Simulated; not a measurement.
# ScGa3 (Pm-3m): further runs

The runs below take ScGa3 through relaxation of cell and atoms, with PBEsol+D4, RPBE+D3(BJ), RPBE+D4, revPBE+D3(BJ).

All numbers are computed with an electronic-structure code; they aren't measurements. Logs are shortened: lines on timing, memory, paths and dates and some standing lists are left out, and cuts for length are marked.

## 1. Starting point

The structure is cubic, space group Pm-3m (No. 221). The conventional cell has a = 4.095 Å, b = 4.095 Å, c = 4.095 Å, α = 90.00°, β = 90.00°, γ = 90.00°. Around Ga (site symmetry 4/mmm) lie 8 Ga at 2.90 Å and 4 Sc at 2.90 Å. Sc (site symmetry m-3m) has 12 Ga at 2.90 Å as nearest neighbours.

## 2. Relaxation of cell and atoms, PBEsol+D4

input.yaml reads:

```yaml
crystal:
  lattice:
    - [4.095, 0.0, 0.0]
    - [0.0, 4.095, 0.0]
    - [0.0, 0.0, 4.095]
  atoms:
    - { symbol: Ga, position: [0.5, 0.5, 0.0] }
    - { symbol: Ga, position: [0.5, 0.0, 0.5] }
    - { symbol: Ga, position: [0.0, 0.5, 0.5] }
    - { symbol: Sc, position: [0.0, 0.0, 0.0] }
hamiltonian:
  xc: pbesol
  pseudopotentials: { kind: paw }
  dispersion: d4
kpoints:
  mp_grid: { grid: [7, 7, 7] }
scf:
  occupations: { method: fermi_dirac, width: 0.05 }
output:
  forces: true
  stress: true
relax:
  f_tol: 0.01
  max_steps: 40
  cell: { stress_tol: 0.05 }
```

Potentials or basis: built-in PAW.

Launch:

```console
$ dft run input.yaml --threads 2 --pin off --max-ram 5632MiB --backend cpu --events-out ev --progress --plain --runs-dir out
```

Standard output:

```text
Warning: RAYON_NUM_THREADS=2 ignored (pool sized by the plan → 2); use --threads N
Engine: dft, x86_64-unknown-linux-gnu
Pseudopotentials: kind: paw
Pseudopotential: Ga, paw, valence charge 13, recommended cutoff 420 eV (normal), Ga.paw
Pseudopotential: Sc, paw, valence charge 11, recommended cutoff 420 eV (normal), Sc.paw
Functional definition: PBEsol
  exchange = pbesol_x
  correlation = pbesol_c
Crystal: 4 atoms, lattice volume = 68.669 Å³
Basis set: ecut = 420 eV, 1357 PW (Γ), exchange–correlation on 60×60×60 points (8 copies of the dense FFT grid, shifted against one another)
Bands: 30, of which v1, the nominal top of the filled ones, is band 25 counted from 1 (24 counted from 0)
Symmetry: 48 space group operations
Space group: Pm-3m (ITA 221), of the structure as read, at distance tolerance 4.1e-5 Å
k-points: 20 of 343
Non-local potential: Ga, projectors of the file, l = 0: 2, l = 1: 2, l = 2: 3, l = 3: 1
Non-local potential: Sc, projectors of the file, l = 0: 3, l = 1: 2, l = 2: 3, l = 3: 1
PAW form: soft (Blöchl's): semilocal exchange-correlation on the pseudo side does not see the compensation charge
PAW frozen core: Ga, regenerated for the run's functional, and the local potential with it (the file was generated under x = pbe(κ = 0.804, μ = 0.2195149727645171), c = pbe(β = 0.06672455060314922))
PAW frozen core: Sc, regenerated for the run's functional, and the local potential with it (the file was generated under x = pbe(κ = 0.804, μ = 0.2195149727645171), c = pbe(β = 0.06672455060314922))
PAW one-centre angular grid: Ga, 590 points (default); XC on 64 Gauss nodes
PAW one-centre angular grid: Sc, 590 points (default); XC on 64 Gauss nodes
Initial density: superposition of atomic densities (neutral atoms: chi_scale 0, normalization atom), corrected by the library's trained network
Initial wavefunctions: pseudopotential atomic-orbital guess
Functional: x = pbesol(κ = 0.804, μ = 0.12345679012345678), c = pbesol(β = 0.046)
SCF iter   1: F=—  HF=-13344.273320 eV  |F-HF|=—  |Δ(HF+E_count)|=         —  Δρ=3.42e-3  dr2=9.16e-3  ethr=1.77e-3  ⟨swp⟩=5.8  Hψ=2504  notcnv=0
preconditioner: auto → Kerker (q_TF=auto, 2.588 Å⁻¹)  [metal: Δε(μ)=0.081 eV  Ē_g=15.863 eV  σ=0.050 eV  W_gap=0.35  n_scr=18 (ndim 8)  ℏωp=31.0 eV  f_vac=0.000  D(μ)=3.62/eV (n_scr^D=32)]
SCF iter   2: F=—  HF=-13344.270942 eV  |F-HF|=—  |Δ(HF+E_count)|=   2.38e-3  Δρ=1.75e-3  dr2=3.75e-3  ethr=1.83e-5  ⟨swp⟩=2.0  Hψ=1271  notcnv=0  defer=3
SCF iter   3: F=—  HF=-13344.270199 eV  |F-HF|=—  |Δ(HF+E_count)|=   7.43e-4  Δρ=1.00e-3  dr2=1.42e-3  ethr=7.50e-6  ⟨swp⟩=2.5  Hψ=1086  notcnv=0  defer=3
SCF iter   4: F=—  HF=-13344.269781 eV  |F-HF|=—  |Δ(HF+E_count)|=   4.18e-4  Δρ=2.35e-4  dr2=4.78e-5  ethr=2.84e-6  ⟨swp⟩=2.9  Hψ=1009  notcnv=0  defer=3
SCF iter   5: F=—  HF=-13344.269758 eV  |F-HF|=—  |Δ(HF+E_count)|=   2.37e-5  Δρ=1.00e-4  dr2=4.38e-6  ethr=9.56e-8  ⟨swp⟩=2.0  Hψ=1083  notcnv=0  defer=3
SCF iter   6: F=—  HF=-13344.269760 eV  |F-HF|=—  |Δ(HF+E_count)|=   2.10e-6  Δρ=1.77e-5  dr2=1.51e-7  ethr=8.77e-9  ⟨swp⟩=3.0  Hψ=1035  notcnv=0  defer=3
SCF iter   7: F=-13344.269760 eV  HF=-13344.269760 eV  |F-HF|=3.82e-11  |Δ(HF+E_count)|=   2.41e-8  Δρ=4.03e-6  dr2=9.15e-9  ethr=2.00e-10  ⟨swp⟩=3.9  Hψ=1980  notcnv=0
SCF 1 converged in 7 iterations: F = -13344.269760 eV  dr2 = 9.15e-9
relax step   1: F+E_penalty+E_count = -13344.26975969 eV  Δ(F+E_penalty+E_count) = +0.000e0 eV  max|allowed force component| = 9.545e-29 eV/Å  Δτ_max = 0.0000 Å  P = -5.065 GPa  Ω = 68.669 Å³  (7 SCF iters, dr2 threshold 1.00e-7 eV, accepted)
Crystal: 4 atoms, lattice volume = 62.089 Å³
Basis set: ecut = 420 eV, 1213 PW (Γ), exchange–correlation on 60×60×60 points (8 copies of the dense FFT grid, shifted against one another)
Initial density: handed on by an earlier stage of this run
Initial wavefunctions: those handed on with the density
iter 1 solved again at ethr=3.78e-4 eV; its pass at ethr=3.10e-3 eV (dr2=1.89e-1 eV) is discarded
SCF iter   1: F=—  HF=-13344.373542 eV  |F-HF|=—  |Δ(HF+E_count)|=         —  Δρ=1.10e-2  dr2=1.90e-1  ethr=3.78e-4  ⟨swp⟩=1.0  Hψ=2957  notcnv=0
preconditioner: auto → Kerker (q_TF=auto, 2.632 Å⁻¹)  [metal: Δε(μ)=0.074 eV  Ē_g=16.011 eV  σ=0.050 eV  W_gap=0.32  n_scr=18 (ndim 8)  ℏωp=32.6 eV  f_vac=0.000  D(μ)=1.93/eV (n_scr^D=18)]
SCF iter   2: F=—  HF=-13344.339271 eV  |F-HF|=—  |Δ(HF+E_count)|=   3.43e-2  Δρ=4.21e-3  dr2=2.63e-2  ethr=3.78e-4  ⟨swp⟩=2.1  Hψ=762  notcnv=0
SCF iter   3: F=—  HF=-13344.332344 eV  |F-HF|=—  |Δ(HF+E_count)|=   6.93e-3  Δρ=2.22e-3  dr2=5.75e-3  ethr=5.25e-5  ⟨swp⟩=2.8  Hψ=1033  notcnv=0
SCF iter   4: F=—  HF=-13344.330704 eV  |F-HF|=—  |Δ(HF+E_count)|=   1.64e-3  Δρ=8.10e-4  dr2=3.89e-4  ethr=1.15e-5  ⟨swp⟩=2.0  Hψ=1113  notcnv=0
SCF iter   5: F=—  HF=-13344.330565 eV  |F-HF|=—  |Δ(HF+E_count)|=   1.39e-4  Δρ=2.71e-4  dr2=4.02e-5  ethr=7.77e-7  ⟨swp⟩=2.0  Hψ=1021  notcnv=0
SCF iter   6: F=—  HF=-13344.330563 eV  |F-HF|=—  |Δ(HF+E_count)|=   1.13e-6  Δρ=7.15e-5  dr2=3.77e-6  ethr=8.05e-8  ⟨swp⟩=2.0  Hψ=1014  notcnv=0
[... 14 lines left out ...]
relax step   3: F+E_penalty+E_count = -13344.34848601 eV  Δ(F+E_penalty+E_count) = -1.792e-2 eV  max|allowed force component| = 6.824e-29 eV/Å  Δτ_max = 0.0000 Å  P = -0.467 GPa  Ω = 64.447 Å³  energy of the carried Pulay correction = +1.165e-3 eV  (6 SCF iters, dr2 threshold 4.00e-7 eV, accepted)
Crystal: 4 atoms, lattice volume = 64.130 Å³
iter 1 solved again at ethr=9.04e-7 eV; its pass at ethr=3.10e-3 eV (dr2=4.52e-4 eV) is discarded
SCF iter   1: F=—  HF=-13344.349168 eV  |F-HF|=—  |Δ(HF+E_count)|=         —  Δρ=5.41e-4  dr2=4.73e-4  ethr=9.04e-7  ⟨swp⟩=2.2  Hψ=2664  notcnv=0
preconditioner: auto → Kerker (q_TF=auto, 2.617 Å⁻¹)  [metal: Δε(μ)=0.116 eV  Ē_g=16.113 eV  σ=0.050 eV  W_gap=0.43  n_scr=18 (ndim 8)  ℏωp=32.1 eV  f_vac=0.000  D(μ)=2.54/eV (n_scr^D=18)]
SCF iter   2: F=—  HF=-13344.349084 eV  |F-HF|=—  |Δ(HF+E_count)|=   8.38e-5  Δρ=2.07e-4  dr2=6.51e-5  ethr=9.04e-7  ⟨swp⟩=2.0  Hψ=655  notcnv=0
SCF iter   3: F=—  HF=-13344.349075 eV  |F-HF|=—  |Δ(HF+E_count)|=   9.04e-6  Δρ=1.16e-4  dr2=1.58e-5  ethr=1.30e-7  ⟨swp⟩=2.7  Hψ=1020  notcnv=0
SCF iter   4: F=—  HF=-13344.349070 eV  |F-HF|=—  |Δ(HF+E_count)|=   4.59e-6  Δρ=4.19e-5  dr2=1.15e-6  ethr=3.16e-8  ⟨swp⟩=2.0  Hψ=1019  notcnv=0
SCF iter   5: F=-13344.349070 eV  HF=-13344.349070 eV  |F-HF|=2.00e-8  |Δ(HF+E_count)|=   4.35e-7  Δρ=1.49e-5  dr2=1.14e-7  ethr=8.00e-10  ⟨swp⟩=4.0  Hψ=2055  notcnv=0
SCF 4 converged in 5 iterations: F = -13344.349070 eV  dr2 = 1.14e-7
relax step   4: F+E_penalty+E_count = -13344.34906997 eV  Δ(F+E_penalty+E_count) = -5.840e-4 eV  max|allowed force component| = 4.585e-30 eV/Å  Δτ_max = 0.0000 Å  P = -0.031 GPa  Ω = 64.130 Å³  energy of the carried Pulay correction = +1.255e-3 eV  (5 SCF iters, dr2 threshold 4.00e-7 eV, accepted)
Basis set: ecut = 420 eV, 1237 PW (Γ), exchange–correlation on 54×54×54 points (8 copies of the dense FFT grid, shifted against one another)
Initial wavefunctions: pseudopotential atomic-orbital guess (no wavefunctions were taken with the density)
iter 1 solved again at ethr=6.35e-9 eV; its pass at ethr=3.10e-3 eV (dr2=3.17e-6 eV) is discarded
SCF iter   1: F=—  HF=-13344.347835 eV  |F-HF|=—  |Δ(HF+E_count)|=         —  Δρ=8.60e-5  dr2=1.45e-6  ethr=6.35e-9  ⟨swp⟩=3.0  Hψ=3798  notcnv=0
preconditioner: auto → Kerker (q_TF=auto, 2.617 Å⁻¹)  [metal: Δε(μ)=0.111 eV  Ē_g=16.126 eV  σ=0.050 eV  W_gap=0.41  n_scr=18 (ndim 8)  ℏωp=32.1 eV  f_vac=0.000  D(μ)=2.54/eV (n_scr^D=18)]
SCF iter   2: F=—  HF=-13344.347800 eV  |F-HF|=—  |Δ(HF+E_count)|=   3.53e-5  Δρ=8.49e-5  dr2=2.21e-6  ethr=2.90e-9  ⟨swp⟩=2.0  Hψ=980  notcnv=0
SCF iter   3: F=—  HF=-13344.347800 eV  |F-HF|=—  |Δ(HF+E_count)|=   8.82e-8  Δρ=2.92e-5  dr2=2.83e-7  ethr=2.90e-9  ⟨swp⟩=2.0  Hψ=973  notcnv=0
SCF iter   4: F=—  HF=-13344.347799 eV  |F-HF|=—  |Δ(HF+E_count)|=   2.52e-7  Δρ=5.05e-6  dr2=2.16e-8  ethr=5.66e-10  ⟨swp⟩=2.0  Hψ=1018  notcnv=0
SCF iter   5: F=—  HF=-13344.347799 eV  |F-HF|=—  |Δ(HF+E_count)|=   1.68e-8  Δρ=2.23e-6  dr2=3.21e-9  ethr=4.33e-11  ⟨swp⟩=2.0  Hψ=1021  notcnv=0
SCF iter   6: F=—  HF=-13344.347799 eV  |F-HF|=—  |Δ(HF+E_count)|=   1.27e-9  Δρ=4.67e-7  dr2=1.68e-10  ethr=6.42e-12  ⟨swp⟩=2.0  Hψ=1021  notcnv=0
SCF iter   7: F=-13344.347799 eV  HF=-13344.347799 eV  |F-HF|=1.09e-11  |Δ(HF+E_count)|=  1.82e-11  Δρ=1.06e-7  dr2=1.32e-11  ethr=1.00e-12  ⟨swp⟩=4.0  Hψ=1812  notcnv=0
SCF 5 converged in 7 iterations: F = -13344.347799 eV  dr2 = 1.32e-11
relax step   5: F+E_penalty+E_count = -13344.34779930 eV  Δ(F+E_penalty+E_count) = +1.271e-3 eV  max|allowed force component| = 3.944e-30 eV/Å  Δτ_max = 0.0000 Å  P = -0.032 GPa  Ω = 64.130 Å³  stress off target by 3.17e-2 GPa  SCF on the basis re-selected at this cell (its energy is not comparable with the rows above)  (7 SCF iters)
basis re-selected at this cell: Δ(F+E_penalty+E_count) = +1.271e-3 eV, ΔP = -0.001 GPa vs the last step (what re-selecting the basis moved, of the pressure what is left beyond the Pulay correction that the steps carried, after the strain that the cell walked since its last selection, with what the two solves' SCF thresholds leave and, on support functions, any second-order correction that the steps lacked; it is no measure of the basis error at this ecutwfc). The dense FFT grid was sized anew with the basis: this SCF ran on 27×27×27 points, the steps before it on 30×30×30, so part of this shift can come from that change (see relax.cell in the input reference). This SCF's stress stands 3.17e-2 GPa from its target on what of the cell is left free (relax.cell.stress_tol is 5.00e-2 GPa) and its largest allowed force component is 3.94e-30 eV/Å (relax.f_tol is 1.00e-2 eV/Å): within both
SCF converged after 7 iterations
Free energy (F): -13344.347799 eV
Harris-Foulkes:  -13344.347799 eV  (|F-HF|=1.09e-11)
Internal energy: -13344.328172 eV  (E = F + TS)
E sigma→0 (E₀):  -13344.337986 eV
Entropy (-TS):   -0.019627 eV (-4.907 meV/atom)
Fermi energy:    12.752947 eV
--- Per-component energies (eV) ---
  E_band       = -125.214238
  E_kinetic    = 616.164617
  E_local      = -5677.647772  (includes V_loc(G=0)·N_el)
  E_nonlocal   = 1356.611404
  E_hartree    = 2614.624703
  E_xc         = -314.629941
  E_vxc        = -310.207434  (∫ρ·V_xc dr)
  E_paw        = -6774.471563  (= ΣΔE_a)
  E_vpaw       = -1339.384181  (= ΣTr[D̂ρ^β])
  E_aug_tail   = -0.000282  (compensation charges beyond the density's cutoff)
  E_ewald      = -5166.514694
  E_disp       = -1.182602  (pairwise vdW)
  E_core_change = 2.717959  (= ΣΔE_core)
  E_smearing   = -0.019627  (= −TS)
  E_closure    = 0.000000  (closes the sum)
  Σ components = -13344.347799   (vs F -13344.347799, Δ=0.00e0)
--- Forces (eV/Å), atoms counted from 1 ---
  atom   1  Ga    -0.00000000    -0.00000000    -0.00000000
  atom   2  Ga    -0.00000000    -0.00000000    -0.00000000
  atom   3  Ga     0.00000000     0.00000000    -0.00000000
  atom   4  Sc     0.00000000    -0.00000000     0.00000000
  max |Σ_I F_I| component: 7.36e-30 eV/Å
--- Stress (GPa, compression-positive) ---
       -0.031711       0.000000      -0.000000
        0.000000      -0.031711      -0.000000
       -0.000000      -0.000000      -0.031711
  P = ⅓ Tr σ = -0.0317 GPa (-0.317 kbar)
--- Relaxed structure (4 steps of the walk, 4 accepted, 1 SCFs on fresh bases) ---
  F+E_penalty+E_count = -13344.34779930 eV   max|allowed force component| = 3.944e-30 eV/Å   (the final SCF, on the basis selected at the relaxed cell)
  cell:  # Å, volume = 64.1303 Å³
    - [4.0027125772957675, 1.4123486258839729e-33, -3.851859888774472e-34]
    - [1.4765462906968807e-33, 4.0027125772957675, 2.5679065925163143e-34]
    - [-4.493836536903551e-34, 2.5679065925163143e-34, 4.0027125772957675]
  atoms:
    - { symbol: Ga, position: [0.5, 0.5, 6.270834169761193e-35] }
    - { symbol: Ga, position: [0.5, -1.6304168841373756e-33, 0.5] }
    - { symbol: Ga, position: [4.232813064587297e-33, 0.5, 0.5] }
    - { symbol: Sc, position: [-3.668437989309165e-33, 6.270834169759279e-34, -1.8812502509278237e-34] }
```

It took 2.5 s on 2 threads of AMD EPYC 9R45 (Zen 5), shared host; peak memory 0.45 GiB.

What came out:

| Property | Result |
| --- | --- |
| Free energy | -13344.3478 eV |
| Relaxed volume | 16.03 Å³/atom |
| Relaxed cell | a = 4.003 Å, b = 4.003 Å, c = 4.003 Å, α = 90.00°, β = 90.00°, γ = 90.00° |
| Space group after relaxing (to 0.05 Å) | Pm-3m (No. 221) |
| Energy gained by relaxing | 19.5 meV/atom |
| Ionic steps | 5 |
| Pressure after relaxing | 0.0 GPa |

The path:
```
step  energy change (eV)  largest force (eV/Å)  volume (Å³)
   1              0.0000                0.0000        68.67
   2             -0.0608                0.0000        62.09
   3             -0.0787                0.0000        64.45
   4             -0.0793                0.0000        64.13
   5             -0.0780                0.0000        64.13
```

Final structure:
```
Ga Sc
1.0
     4.00271    0.00000    0.00000
     0.00000    4.00271    0.00000
     0.00000    0.00000    4.00271
Ga Sc
3 1
Direct
  0.50000 0.50000 0.00000
  0.50000 0.00000 0.50000
  0.00000 0.50000 0.50000
  0.00000 0.00000 0.00000
```

Caveat: the plane-wave basis is chosen anew once the cell has moved, so the energies of steps on either side of that aren't comparable; the PAW data sets come from PBE, with cores solved anew for the run's functional, which leaves a small shift of forces and pressure.

(Part 1 of 2 ends here.)
